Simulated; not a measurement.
A surface is cut from this relaxed crystal of TiAl$_{2}$:

```
Ti Al
1.0
     1.96664   -6.07474    0.00000
     1.96664    6.07474    0.00000
     0.00000    0.00000    4.00775
Ti Al
2 4
Direct
  0.65602 0.34398 0.00000
  0.34398 0.65602 0.00000
  0.00000 0.00000 0.00000
  0.82709 0.17291 0.50000
  0.17291 0.82709 0.50000
  0.50000 0.50000 0.50000
```

Miller indices refer to the conventional cell of Cmmm (No. 65), a = 3.933 Å, b = 12.149 Å, c = 4.008 Å, α = 90.00°, β = 90.00°, γ = 90.00°.

Method: DFT PBE, scalar-relativistic, plane waves, PAW. Cutoff 420 eV, Gaussian smearing of 0.10 eV, no spin polarisation. A dipole correction acts along the normal.

A relaxed slab with low-index faces, about a nanometre thick, has these properties:

- Surface energy (mean of both faces): 1.69 J/m²
- Work function: 4.07 eV (top), 4.39 eV (bottom)
- Dipole of the slab along +c, per cell: 0.03 e·Å

**Question.** Which low-index plane was cut, and which atoms end it?

**Answer.** The (010) plane, with TiAl in the top plane and Al in the bottom one as cut, before relaxation. The planes from bottom to top: Al2, TiAl, TiAl, Al2, TiAl, TiAl.

Wall time of the runs, where recorded: PBE single point (2 runs, 6 to 12 atoms), 51 s to 2.7 min each; PBE cell relaxation (6 atoms), 4.3 min; PBE relaxation (12 atoms), 8.6 min. They ran on one thread of Intel Xeon at 2.5 GHz (Skylake/Cascade Lake). This isn't a like-for-like benchmark. The hosts were shared, so the times are rough. The program was a development build.
